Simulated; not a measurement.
# CuSiO3 (Pmma): notebook

The runs below take CuSiO3 through projected density of states, with PBEsol, PBEsol+U.

Everything below comes from runs of the program. Logs are shortened: lines on timing, memory, paths and dates and some standing lists are left out, and cuts for length are marked.

## Step 1: Starting point

The structure is orthorhombic, space group Pmma (No. 51). The conventional cell has a = 8.958 Å, b = 2.860 Å, c = 4.918 Å, α = 90.00°, β = 90.00°, γ = 90.00°. Cu (site symmetry 2/m) has 4 O at 1.93 Å as nearest neighbours. Si (site symmetry mm2) has 4 O at 1.64 to 1.67 Å as nearest neighbours. Around O (site symmetry mm2) lie 2 Si at 1.67 Å. O (site symmetry m) is surrounded by 1 Si at 1.64 Å.

The cell is a database's computed one.

## Step 2: Projected density of states, PBEsol

Contents of input.yaml:

```yaml
crystal:
  lattice:
    - [8.958139, 0.0, 0.0]
    - [0.0, 2.860253, 0.0]
    - [0.0, 0.0, 4.918236]
  atoms:
    - { symbol: Cu, position: [0.0, 0.0, 0.5] }
    - { symbol: Cu, position: [0.5, 0.0, 0.5] }
    - { symbol: Si, position: [0.25, 0.5, 0.122141] }
    - { symbol: Si, position: [0.75, 0.5, 0.877859] }
    - { symbol: O, position: [0.75, 0.0, 0.054768] }
    - { symbol: O, position: [0.25, 0.0, 0.945232] }
    - { symbol: O, position: [0.097254, 0.5, 0.304343] }
    - { symbol: O, position: [0.902746, 0.5, 0.695657] }
    - { symbol: O, position: [0.402746, 0.5, 0.304343] }
    - { symbol: O, position: [0.597254, 0.5, 0.695657] }
hamiltonian:
  xc: pbesol
  pseudopotentials: { kind: paw }
kpoints:
  mp_grid: { grid: [3, 9, 6] }
scf:
  occupations: { method: fermi_dirac, width: 0.05 }
  n_extra_bands: 25
output:
  forces: true
  stress: true
  eigenvalues: true
  dos: { projected: true, de: 0.05, nscf_kmesh: { grid: [5, 14, 9] } }
```

Potentials or basis: built-in PAW.

Started as:

```bash
$ dft run input.yaml --threads 4 --pin off --max-ram 11264MiB --backend cpu --events-out ev --progress --plain --runs-dir out
```

Standard output:

```text
Warning: RAYON_NUM_THREADS=4 ignored (pool sized by the plan → 4); use --threads N
scf.n_extra_bands = 25 over 41 filled bands (N_el = 82.0): the run solves 66 bands
Engine: dft, x86_64-unknown-linux-gnu
Pseudopotentials: kind: paw
Pseudopotential: Cu, paw, valence charge 19, recommended cutoff 420 eV (normal), Cu.paw
Pseudopotential: Si, paw, valence charge 4, recommended cutoff 420 eV (normal), Si.paw
Pseudopotential: O, paw, valence charge 6, recommended cutoff 420 eV (normal), O.paw
Functional definition: PBEsol
  exchange = pbesol_x
  correlation = pbesol_c
Crystal: 10 atoms, lattice volume = 126.018 Å³
Basis set: ecut = 420 eV, 2493 PW (Γ), exchange–correlation on 120×40×72 points (8 copies of the dense FFT grid, shifted against one another)
Bands: 66, of which v1, the nominal top of the filled ones, is band 41 counted from 1 (40 counted from 0)
Symmetry: 8 space group operations
Space group: Pmma (ITA 51), of the structure as read, at distance tolerance 5.0e-5 Å
k-points: 40 of 162
Non-local potential: Cu, projectors of the file, l = 0: 3, l = 1: 2, l = 2: 3, l = 3: 1
Non-local potential: Si, projectors of the file, l = 0: 2, l = 1: 2, l = 2: 2
Non-local potential: O, projectors of the file, l = 0: 2, l = 1: 2, l = 2: 1
PAW form: soft (Blöchl's): semilocal exchange-correlation on the pseudo side does not see the compensation charge
PAW frozen core: Cu, regenerated for the run's functional, and the local potential with it (the file was generated under x = pbe(κ = 0.804, μ = 0.2195149727645171), c = pbe(β = 0.06672455060314922))
PAW frozen core: Si, regenerated for the run's functional, and the local potential with it (the file was generated under x = pbe(κ = 0.804, μ = 0.2195149727645171), c = pbe(β = 0.06672455060314922))
PAW frozen core: O, regenerated for the run's functional, and the local potential with it (the file was generated under x = pbe(κ = 0.804, μ = 0.2195149727645171), c = pbe(β = 0.06672455060314922))
PAW one-centre angular grid: Cu, 590 points (default); XC on 64 Gauss nodes
PAW one-centre angular grid: Si, 110 points (default); XC on 64 Gauss nodes
PAW one-centre angular grid: O, 110 points (default); XC on 64 Gauss nodes
Initial density: superposition of atomic densities (neutral atoms: chi_scale 0, normalization atom), corrected by the library's trained network
Initial wavefunctions: pseudopotential atomic-orbital guess
Functional: x = pbesol(κ = 0.804, μ = 0.12345679012345678), c = pbesol(β = 0.046)
SCF iter   1: F=—  HF=-17788.582175 eV  |F-HF|=—  |Δ(HF+E_count)|=         —  Δρ=1.43e-2  dr2=1.95e-1  ethr=1.77e-3  ⟨swp⟩=5.7  Hψ=11872  notcnv=0  defer=440
preconditioner: auto → LDOS  [metal: Δε(μ)=0.007 eV  Ē_g=16.978 eV  σ=0.050 eV  W_gap=0.03  n_scr=26 (ndim 8)  ℏωp=26.9 eV  f_vac=0.167  D(μ)=5.51/eV (n_scr^D=50)  β→1.0]
SCF iter   2: F=—  HF=-17788.595969 eV  |F-HF|=—  |Δ(HF+E_count)|=   1.38e-2  Δρ=1.67e-2  dr2=1.94e-1  ethr=2.38e-4  ⟨swp⟩=2.3  Hψ=4720  notcnv=0  defer=703
SCF iter   3: F=—  HF=-17788.531079 eV  |F-HF|=—  |Δ(HF+E_count)|=   6.49e-2  Δρ=4.51e-3  dr2=1.60e-2  ethr=2.36e-4  ⟨swp⟩=2.0  Hψ=3326  notcnv=0  defer=703
SCF iter   4: F=—  HF=-17788.531701 eV  |F-HF|=—  |Δ(HF+E_count)|=   6.22e-4  Δρ=4.31e-3  dr2=1.63e-2  ethr=1.95e-5  ⟨swp⟩=1.0  Hψ=1937  notcnv=0  defer=703
SCF iter   5: F=—  HF=-17788.529674 eV  |F-HF|=—  |Δ(HF+E_count)|=   2.03e-3  Δρ=2.41e-3  dr2=5.34e-3  ethr=1.95e-5  ⟨swp⟩=1.2  Hψ=1945  notcnv=0  defer=703
SCF iter   6: F=—  HF=-17788.528807 eV  |F-HF|=—  |Δ(HF+E_count)|=   8.67e-4  Δρ=6.18e-4  dr2=3.18e-4  ethr=6.51e-6  ⟨swp⟩=2.0  Hψ=2298  notcnv=0  defer=703
SCF iter   7: F=—  HF=-17788.528765 eV  |F-HF|=—  |Δ(HF+E_count)|=   4.21e-5  Δρ=1.70e-4  dr2=3.41e-5  ethr=3.88e-7  ⟨swp⟩=2.0  Hψ=2975  notcnv=0  defer=703
SCF iter   8: F=—  HF=-17788.528575 eV  |F-HF|=—  |Δ(HF+E_count)|=   1.90e-4  Δρ=4.89e-5  dr2=3.05e-6  ethr=4.15e-8  ⟨swp⟩=2.3  Hψ=3236  notcnv=0  defer=703
SCF iter   9: F=-17788.528574 eV  HF=-17788.528574 eV  |F-HF|=1.25e-8  |Δ(HF+E_count)|=   5.71e-7  Δρ=6.71e-6  dr2=3.63e-8  ethr=1.22e-10  ⟨swp⟩=12.0  Hψ=16401  notcnv=0
SCF 1 converged in 9 iterations: F = -17788.528574 eV  dr2 = 3.63e-8
NSCF: frozen V_eff on 120 k-points
SCF converged after 9 iterations
Free energy (F): -17788.528574 eV
Harris-Foulkes:  -17788.528574 eV  (|F-HF|=1.25e-8)
Internal energy: -17788.476368 eV  (E = F + TS)
E sigma→0 (E₀):  -17788.502471 eV
Entropy (-TS):   -0.052207 eV (-5.221 meV/atom)
Fermi energy:    6.217276 eV
--- Per-component energies (eV) ---
  E_band       = -1215.630783
  E_kinetic    = 1737.425152
  E_local      = -14920.349758  (includes V_loc(G=0)·N_el)
  E_nonlocal   = 1126.293444
  E_hartree    = 6420.637399
  E_xc         = -721.622931
  E_vxc        = -881.522570  (∫ρ·V_xc dr)
  E_paw        = -5166.586461  (= ΣΔE_a)
  E_vpaw       = -1118.758171  (= ΣTr[D̂ρ^β])
  E_aug_tail   = 0.015632  (compensation charges beyond the density's cutoff)
  E_ewald      = -6264.976098
  E_core_change = 0.687253  (= ΣΔE_core)
  E_smearing   = -0.052207  (= −TS)
  E_closure    = -0.000000  (closes the sum)
  Σ components = -17788.528574   (vs F -17788.528574, Δ=0.00e0)
--- Forces (eV/Å), atoms counted from 1 ---
  atom   1  Cu    -0.00000000     0.00000000     0.00000000
  atom   2  Cu     0.00000000     0.00000000    -0.00000000
  atom   3  Si     0.00000000     0.00000000    -0.29080057
  atom   4  Si     0.00000000     0.00000000     0.29080057
  atom   5  O      0.00000000     0.00000000    -0.22186264
  atom   6  O      0.00000000     0.00000000     0.22186264
  atom   7  O     -0.37379410     0.00000000     0.46420535
  atom   8  O      0.37379410     0.00000000    -0.46420535
  atom   9  O      0.37379410    -0.00000000     0.46420535
  atom  10  O     -0.37379410    -0.00000000    -0.46420535
  max |Σ_I F_I| component: 1.11e-16 eV/Å
--- Stress (GPa, compression-positive) ---
       -2.253898       0.000000       0.000000
        0.000000      -4.266379       0.000000
        0.000000       0.000000      -3.034286
  P = ⅓ Tr σ = -3.1849 GPa (-31.849 kbar)
--- Band table (eV; the first three rows and the last of 40) ---
  k-point 0: bands = ["-105.6430", "-105.6429", "-63.4059", "-63.4059", "-63.3705", "-63.3705", "-62.7387", "-62.7387", "-14.7741", "-14.6195", "-13.0753", "-12.8767", "-12.5529", "-12.5110", "-2.5536", "-1.4511", "-0.6951", "0.0428", "0.1043", "0.4902", "1.2099", "1.2626", "1.4296", "1.4602", "1.5273", "1.7077", "2.7940", "2.9262", "3.0406", "3.1656", "3.2945", "3.3404", "3.8493", "3.9904", "4.4088", "4.4118", "4.5893", "4.6280", "4.9594", "5.4306", "6.5603", "6.7685", "8.7298", "10.2921", "11.8407", "11.9477", "11.9984", "13.3872", "13.5948", "14.9501", "16.6048", "16.6791", "16.7443", "17.8114", "17.8600", "18.1402", "18.3630", "18.4560", "18.8535", "19.1606", "19.7505", "21.1144", "22.2526", "23.0796", "23.3155", "23.7106"]
[... 3 lines left out ...]
```

Run time: 5.8 s. Hardware: 4 threads of AMD EPYC 9R45 (Zen 5), shared host; peak memory 0.81 GiB.

Results:

```yaml
Free_energy: -17788.5286 eV
Pressure: -3.2 GPa
Largest_force: 0.596 eV/Å
Band_gap_on_the_k_mesh: none (metal or under the smearing width)
Density_of_states_at_the_Fermi_level: 5.87 states/eV per cell
```

Forces in eV/Å, atoms in the order of the input:
```
Cu   0.000  0.000  0.000
Cu   0.000  0.000  0.000
Si   0.000  0.000 -0.291
Si   0.000  0.000  0.291
O    0.000  0.000 -0.222
O    0.000  0.000  0.222
O   -0.374  0.000  0.464
O    0.374  0.000 -0.464
O    0.374  0.000  0.464
O   -0.374  0.000 -0.464
```

Stress tensor (GPa, compression positive):
```
-2.25  0.00  0.00
 0.00 -4.27  0.00
 0.00  0.00 -3.03
```

States per cell in windows of 0.5 eV (zero at the Fermi level; states under -8 eV left out):
```
from (eV)  total  O 2p  Cu 3d  Si 3p  Cu 4s  O 2s  Si 3s
     -8.0   0.49  0.34   0.04   0.03   0.03  0.02   0.03
     -7.5   1.14  0.82   0.06   0.16   0.03  0.03   0.02
     -7.0   3.56  2.55   0.26   0.45   0.08  0.14   0.04
     -6.5   4.13  3.06   0.45   0.40   0.08  0.07   0.02
     -6.0   1.49  1.12   0.16   0.10   0.04  0.04   0.00
     -5.5   1.41  1.18   0.09   0.05   0.03  0.03   0.00
     -5.0   3.92  2.91   0.72   0.12   0.03  0.07   0.00
     -4.5   4.29  3.34   0.69   0.09   0.03  0.06   0.00
     -4.0   5.51  4.40   0.86   0.08   0.03  0.05   0.00
     -3.5   4.05  3.19   0.73   0.04   0.01  0.02   0.00
     -3.0   2.30  1.71   0.55   0.01   0.00  0.01   0.00
     -2.5   0.96  0.28   0.66   0.00   0.00  0.00   0.00
     -2.0   8.51  0.86   7.41   0.03   0.13  0.03   0.01
     -1.5   5.25  1.24   3.78   0.04   0.11  0.02   0.00
     -1.0   1.48  0.62   0.83   0.01   0.00  0.00   0.00
     -0.5   1.91  0.55   1.15   0.03   0.00  0.14   0.01
      0.0   1.92  0.80   1.01   0.03   0.00  0.05   0.00
      0.5   0.17  0.08   0.08   0.00   0.00  0.00   0.00
      1.0   0.00  0.00   0.00   0.00   0.00  0.00   0.00
      1.5   0.00  0.00   0.00   0.00   0.00  0.00   0.00
      2.0   0.00  0.00   0.00   0.00   0.00  0.00   0.00
      2.5   0.05  0.00   0.00   0.00   0.02  0.01   0.01
      3.0   0.16  0.01   0.00   0.01   0.06  0.04   0.03
      3.5   0.26  0.03   0.01   0.02   0.08  0.06   0.06
      4.0   0.47  0.05   0.01   0.06   0.10  0.09   0.11
      4.5   0.56  0.06   0.01   0.10   0.10  0.10   0.12
      5.0   0.87  0.11   0.01   0.22   0.17  0.13   0.10
      5.5   1.97  0.23   0.02   0.61   0.36  0.23   0.10
      6.0   1.81  0.19   0.01   0.54   0.31  0.16   0.07
      6.5   2.32  0.24   0.01   0.67   0.27  0.13   0.09
      7.0   2.83  0.32   0.01   0.80   0.17  0.10   0.11
      7.5   1.95  0.24   0.01   0.54   0.30  0.07   0.12
```

Caveat: the pressure holds a Pulay correction of +0.6 GPa for the finite cutoff; the run has no spin polarisation; semilocal functionals often make such compounds metallic where correlation or magnetic order opens a gap, which also shifts bond lengths; the PAW data sets come from PBE, with cores solved anew for the run's functional, which leaves a small shift of forces and pressure; the density of states is complete only up to the lowest level of the last band computed.

## Step 3: Projected density of states, PBEsol+U

Changes to input.yaml since step 2:

```diff
@@ -19,2 +19,3 @@
   pseudopotentials: { kind: paw }
+  hubbard: { sites: [{ species: Cu, l: d, u_eff: 1.0 }] }
 kpoints:
@@ -29 +30,5 @@
   dos: { projected: true, de: 0.05, nscf_kmesh: { grid: [5, 14, 9] } }
+  write_density: true
+  write_potential: true
+  elf: true
+  volumetric_format: npy
```

Potentials or basis: built-in PAW.

Started as:

```bash
$ dft run input.yaml --threads 4 --pin off --max-ram 11264MiB --backend cpu --events-out ev --progress --plain --runs-dir out
```

Run time: 7.3 s. Hardware: 4 threads of AMD EPYC 9R45 (Zen 5), shared host; peak memory 1.2 GiB.

It converged, with:

```
Free energy                          : -17788.0647 eV
Pressure                             : -3.0 GPa
Largest force                        : 0.552 eV/Å
Band gap on the k mesh               : none (metal or under the smearing width)
Density of states at the Fermi level : 5.99 states/eV per cell
```

Forces on the atoms (eV/Å):
```
Cu   0.000  0.000  0.000
Cu   0.000  0.000  0.000
Si   0.000  0.000 -0.290
Si   0.000  0.000  0.290
O    0.000  0.000 -0.225
O    0.000  0.000  0.225
O   -0.346  0.000  0.430
O    0.346  0.000 -0.430
O    0.346  0.000  0.430
O   -0.346  0.000 -0.430
```

Stress tensor (GPa, compression positive):
```
-2.15  0.00  0.00
 0.00 -4.05  0.00
 0.00  0.00 -2.91
```

Levels at points of the mesh, in eV from the Fermi level:
| k point | band 39 | band 40 | band 41 | band 42 | band 43 | band 44 |
| --- | --- | --- | --- | --- | --- | --- |
| (0.00, 0.00, 0.00) | -1.49 | -0.93 | 0.35 | 0.56 | 2.57 | 4.14 |
| (0.00, 0.00, -0.50) | -1.44 | -0.78 | 0.34 | 0.55 | 4.48 | 4.81 |

States per cell in windows of 0.5 eV (zero at the Fermi level; states under -8 eV left out):
```
from (eV)  total  O 2p  Cu 3d  Si 3p  Cu 4s  O 2s  Si 3s
     -8.0   0.44  0.30   0.04   0.03   0.03  0.01   0.02
     -7.5   1.48  1.06   0.09   0.21   0.04  0.05   0.02
     -7.0   3.42  2.44   0.28   0.42   0.07  0.13   0.04
     -6.5   4.15  3.04   0.50   0.40   0.07  0.07   0.02
     -6.0   1.36  1.02   0.15   0.09   0.04  0.04   0.00
     -5.5   1.95  1.48   0.30   0.06   0.03  0.04   0.00
     -5.0   3.56  2.67   0.62   0.11   0.03  0.07   0.00
     -4.5   4.78  3.51   1.01   0.09   0.03  0.07   0.00
     -4.0   5.27  4.03   1.00   0.07   0.03  0.05   0.00
     -3.5   4.54  3.26   1.15   0.04   0.02  0.02   0.00
     -3.0   1.69  0.97   0.68   0.01   0.00  0.00   0.00
     -2.5   5.87  0.86   4.91   0.02   0.03  0.02   0.01
     -2.0   6.37  1.26   4.77   0.05   0.22  0.02   0.00
     -1.5   3.27  1.49   1.70   0.03   0.00  0.01   0.00
     -1.0   0.29  0.15   0.13   0.00   0.00  0.00   0.00
     -0.5   2.35  0.73   1.38   0.04   0.00  0.16   0.01
      0.0   1.65  0.75   0.82   0.02   0.00  0.03   0.00
      0.5   0.01  0.00   0.00   0.00   0.00  0.00   0.00
      1.0   0.00  0.00   0.00   0.00   0.00  0.00   0.00
      1.5   0.00  0.00   0.00   0.00   0.00  0.00   0.00
      2.0   0.00  0.00   0.00   0.00   0.00  0.00   0.00
      2.5   0.05  0.00   0.00   0.00   0.02  0.02   0.01
      3.0   0.16  0.01   0.00   0.01   0.06  0.04   0.03
      3.5   0.26  0.03   0.00   0.02   0.08  0.06   0.06
      4.0   0.47  0.05   0.01   0.06   0.10  0.09   0.11
      4.5   0.56  0.06   0.01   0.10   0.10  0.10   0.12
      5.0   0.88  0.12   0.01   0.23   0.17  0.13   0.10
      5.5   1.97  0.23   0.02   0.61   0.35  0.23   0.10
      6.0   1.82  0.19   0.01   0.54   0.31  0.16   0.07
      6.5   2.32  0.24   0.01   0.67   0.27  0.13   0.09
      7.0   2.85  0.32   0.01   0.81   0.17  0.10   0.11
      7.5   1.92  0.23   0.01   0.53   0.30  0.07   0.12
```

Eigenvalues of the final occupation matrices:
```
  site  spin  trace               eigenvalues
site 1     1   4.70  0.73 0.98 1.00 1.00 1.00
site 2     1   4.70  0.73 0.98 1.00 1.00 1.00
```

Caveat: the pressure holds a Pulay correction of +0.6 GPa for the finite cutoff; the run has no spin polarisation; U without spin polarisation on a metal has little footing; the PAW data sets come from PBE, with cores solved anew for the run's functional, which leaves a small shift of forces and pressure; the density of states is complete only up to the lowest level of the last band computed.

## Step 4: Projected density of states, PBEsol+U

Changes to input.yaml since step 3:

```diff
@@ -19,3 +19,3 @@
   pseudopotentials: { kind: paw }
-  hubbard: { sites: [{ species: Cu, l: d, u_eff: 1.0 }] }
+  hubbard: { sites: [{ species: Cu, l: d, u_eff: 2.0 }] }
 kpoints:
@@ -30,5 +30 @@
   dos: { projected: true, de: 0.05, nscf_kmesh: { grid: [5, 14, 9] } }
-  write_density: true
-  write_potential: true
-  elf: true
-  volumetric_format: npy
```

Started as:

```bash
$ dft run input.yaml --threads 4 --pin off --max-ram 11264MiB --backend cpu --events-out ev --progress --plain --runs-dir out
```

Run time: 7 s. Hardware: 4 threads of AMD EPYC 9R45 (Zen 5), shared host; peak memory 1.1 GiB.

The run converged. Its results:

* Free energy: -17787.6116 eV
* Pressure: -2.9 GPa
* Largest force: 0.508 eV/Å
* Band gap on the k mesh: none (metal or under the smearing width)
* Density of states at the Fermi level: 5.62 states/eV per cell

Forces on the atoms (eV/Å):
```
Cu   0.000  0.000  0.000
Cu   0.000  0.000  0.000
Si   0.000  0.000 -0.290
Si   0.000  0.000  0.290
O    0.000  0.000 -0.229
O    0.000  0.000  0.229
O   -0.318  0.000  0.396
O    0.318  0.000 -0.396
O    0.318  0.000  0.396
O   -0.318  0.000 -0.396
```

Stress tensor (GPa, compression positive):
```
-2.04  0.00  0.00
 0.00 -3.81  0.00
 0.00  0.00 -2.78
```

Levels at points of the mesh, in eV from the Fermi level:
```csv
k point,band 39,band 40,band 41,band 42,band 43,band 44
"(0.00, 0.00, 0.00)",-1.70,-1.03,0.36,0.57,2.63,4.21
"(0.00, 0.00, -0.50)",-1.64,-0.88,0.35,0.56,4.55,4.88
```

States per cell in windows of 1 eV (zero at the Fermi level; states under -8 eV left out):
```tsv
from (eV)	total	O 2p	Cu 3d	Si 3p	Cu 4s	O 2s	Si 3s
-8.0	1.42	0.98	0.12	0.16	0.06	0.04	0.04
-7.0	7.95	5.71	0.85	0.88	0.15	0.21	0.06
-6.0	3.15	2.35	0.45	0.15	0.07	0.08	0.00
-5.0	8.76	6.14	2.08	0.20	0.05	0.14	0.01
-4.0	9.98	6.70	2.91	0.12	0.05	0.07	0.01
-3.0	10.54	2.77	7.43	0.07	0.15	0.04	0.01
-2.0	6.64	2.88	3.51	0.06	0.11	0.02	0.00
-1.0	2.32	0.76	1.33	0.03	0.00	0.16	0.01
0.0	1.74	0.80	0.85	0.03	0.00	0.03	0.00
1.0	0.00	0.00	0.00	0.00	0.00	0.00	0.00
2.0	0.04	0.00	0.00	0.00	0.01	0.01	0.01
3.0	0.38	0.03	0.01	0.02	0.13	0.09	0.08
4.0	1.00	0.11	0.01	0.15	0.20	0.18	0.23
5.0	2.64	0.32	0.02	0.77	0.48	0.34	0.20
6.0	4.00	0.42	0.02	1.19	0.60	0.30	0.16
7.0	4.98	0.57	0.01	1.41	0.48	0.18	0.21
```

Eigenvalues of the final occupation matrices:
| site | spin | trace | eigenvalues |
| --- | --- | --- | --- |
| site 1 | 1 | 4.71 | 0.74 0.98 1.00 1.00 1.00 |
| site 2 | 1 | 4.71 | 0.74 0.98 1.00 1.00 1.00 |

Caveat: the pressure holds a Pulay correction of +0.6 GPa for the finite cutoff; the run has no spin polarisation; U without spin polarisation on a metal has little footing; the PAW data sets come from PBE, with cores solved anew for the run's functional, which leaves a small shift of forces and pressure; the density of states is complete only up to the lowest level of the last band computed.

## Step 5: Summary

| level | U | hubbard projectors | double counting | gap on the mesh (eV) | pressure (GPa) | largest force (eV/Å) |
| --- | --- | --- | --- | --- | --- | --- |
| PBEsol | - | - | - | none | -3.2 | 0.60 |
| PBEsol+U | Cu d U = 1 eV | ortho-atomic (the default) | fll (the default) | none | -3.0 | 0.55 |
| PBEsol+U | Cu d U = 2 eV | ortho-atomic (the default) | fll (the default) | none | -2.9 | 0.51 |

Alike in all rows: task projected density of states; potentials or basis built-in PAW; no spin polarisation; cell as given; k mesh 3 × 9 × 6; cutoff (eV) 420; smearing fermi-dirac 0.05 eV.

Every run on the cell as given and a fine mesh finds a metal. The pressure there spans -3.2 GPa (PBEsol) to -2.9 GPa (PBEsol+U); a positive pressure means that this level wants a larger cell, a negative one a smaller.

Caveats: the run has no spin polarisation; the PAW data sets come from PBE, with cores solved anew for the run's functional, which leaves a small shift of forces and pressure; the density of states is complete only up to the lowest level of the last band computed; U without spin polarisation on a metal has little footing (some runs); semilocal functionals often make such compounds metallic where correlation or magnetic order opens a gap, which also shifts bond lengths (some runs).

Total energies depend on the potentials used, so only differences within one code and one set of settings carry meaning.
